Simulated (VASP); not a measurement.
A calculation with VASP 6.6.1 of TaC (ASE script, structure typed inline):

Contents of run.py:

```python
from ase import Atoms
from ase.calculators.vasp import Vasp
from ase.dft.bandgap import bandgap

atoms = Atoms(
    ['Ta', 'C'],
    cell=[[0.0, 2.223, 2.223], [2.223, 0.0, 2.223], [2.223, 2.223, 0.0]],
    scaled_positions=[[0.0, 0.0, 0.0], [0.5, 0.5, 0.5]],
    pbc=True,
)
calc = Vasp(
    directory='calc',
    xc='pbe',
    pp='PBE',
    setups='materialsproject',
    prec='Accurate',
    encut=520,
    ediff=1e-06,
    ismear=0,
    sigma=0.02,
    lreal=False,
    lasph=True,
    nelm=100,
    algo='Fast',
    isif=2,
    lwave=False,
    lcharg=False,
    kpts=[10, 10, 10],
    gamma=True,
    nbands=14,
)
atoms.calc = calc

print('energy (eV):', atoms.get_potential_energy())
print('free energy (eV):', atoms.get_potential_energy(force_consistent=True))
print('forces (eV/A):')
print(atoms.get_forces())
print('stress (eV/A^3, Voigt):', atoms.get_stress())
print('Fermi level (eV):', calc.get_fermi_level())
gap, top, bottom = bandgap(calc)
print('band gap (eV):', gap, 'from (spin, k, band)', top, 'to', bottom)
```

Potentials or basis: VASP PAW PBE potentials, release 64 (Ta_pv, C).

Run with:

```sh
$ python run.py
```

Write the same calculation in another form: native input, structure from a POSCAR.

As run:

Contents of INCAR:

```
  PREC = Accurate
  ENCUT = 520
  EDIFF = 1E-6
  ISMEAR = 0
  SIGMA = 0.02
  LREAL = False
  LASPH = True
  NELM = 60
  ALGO = Normal
  ISIF = 2
  LWAVE = False
  LCHARG = False
  GGA = PE
  NBANDS = 14
```

Contents of KPOINTS:

```
regular mesh
0
Gamma
  10 10 10
```

Contents of POSCAR:

```
TaC
3.1438
    0.000000000000      0.707106050003      0.707106050003
    0.707106050003      0.000000000000      0.707106050003
    0.707106050003      0.707106050003      0.000000000000
Ta C
1 1
Direct
    0.0000000000      0.0000000000      0.0000000000
    0.5000000000      0.5000000000      0.5000000000
```

Potentials or basis: VASP PAW PBE potentials, release 64 (Ta_pv, C).

Run with:

```console
$ cat potpaw_PBE.64/Ta_pv/POTCAR potpaw_PBE.64/C/POTCAR > POTCAR
$ mpirun -np 1 vasp_std > vasp.out
```

Both were run:

|  | ASE script, structure typed inline | native input, structure from a POSCAR |
| --- | --- | --- |
| Pressure | 7.3 GPa | 7.3 GPa |
| Band gap on the k mesh | none (metal or under the smearing width) | none (metal or under the smearing width) |

Keys that steer only the numerical path or the files written may differ.

Run times: of two timed runs behind this (PBE single point; inputs of 2 atoms), the shorter took 5.2 s of wall time and the longer 7.8 s, on one MPI rank of Intel Xeon 6975P-C (Granite Rapids). The hosts were shared with other jobs, which can slow a run.
